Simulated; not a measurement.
Input of a run:

The input input.yaml:

```yaml
crystal:
  lattice:
    - [0.0, 2.5165, 2.5165]
    - [2.5165, 0.0, 2.5165]
    - [2.5165, 2.5165, 0.0]
  atoms:
    - { symbol: Lu, position: [0.0, 0.0, 0.0] }
    - { symbol: H, position: [0.75, 0.75, 0.75] }
    - { symbol: H, position: [0.25, 0.25, 0.25] }
hamiltonian:
  xc: pbe
  pseudopotentials: { kind: paw }
kpoints:
  mp_grid: { grid: [9, 9, 9] }
scf:
  occupations: { method: gaussian, width: 0.013 }
output:
  forces: true
  stress: true
  eigenvalues: true
```

Potentials or basis: built-in PAW.

The run is started by

```console
$ dft run input.yaml --threads 2 --pin off --max-ram 5632MiB --backend cpu --events-out ev --progress --plain --runs-dir out
```

**Question.** Predict the pressure.

**Answer.** -0.7 GPa.

**Question.** Predict the band gap on the k mesh.

**Answer.** None (metal or under the smearing width).

Spin-orbit coupling is left out, which matters for the levels of Lu.

Run time: the PBE single point behind this (3 atoms in its input) took 0.35 s on 2 threads of AMD EPYC 9R45 (Zen 5), with a peak memory of 0.34 GiB. The host was shared, so the time is rough. The program was a development build.
